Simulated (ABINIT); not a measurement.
Crystal: TaSe2.

```xyz
3
Lattice="3.5098 0.0000 0.0000 -1.7549 3.0396 0.0000 0.0000 0.0000 6.5996" Properties=species:S:1:pos:R:3 pbc="T T T"
Ta    0.0000    0.0000    0.0000
Se    0.0000    2.0264    1.6275
Se    1.7549    1.0132    4.9721
```

The cell is a database's computed one.

Base run:

- Program: ABINIT 10.8.3 (patched build)
- Functional: SCAN
- Potentials or basis: JTH PAW PBE v2.0
- Cutoff: 626 eV
- k mesh: 9 × 9 × 4
- Occupations: fermi-dirac, width 0.05 eV
- Spin: no spin polarisation

Its results: band gap on the k mesh none (metal or under the smearing width); pressure -0.9 GPa; largest force 0.334 eV/Å.

Problem. The run is repeated on the same cell with these changes: functional from SCAN to BLYP. What comes out?

Solution. Band gap on the k mesh none (metal or under the smearing width); pressure 6.1 GPa; largest force 0.554 eV/Å.

Caveats: the PAW data sets were made with another functional, which shifts forces and pressure a little; spin-orbit coupling is left out, which moves the levels of the heavy elements; this functional lacks dispersion, which binds the layers, so the pressure and a relaxed spacing across them are unreliable (some runs).

Wall time of the runs with 3 atoms in the input: BLYP band structure, 2.8 min; SCAN band structure, 8.5 min. They ran on one thread of Arm Neoverse V1. Launch command: `abinit run.abi > log 2>&1`. Each time covers all that its run computed. The hosts were shared with other jobs, which can slow a run.
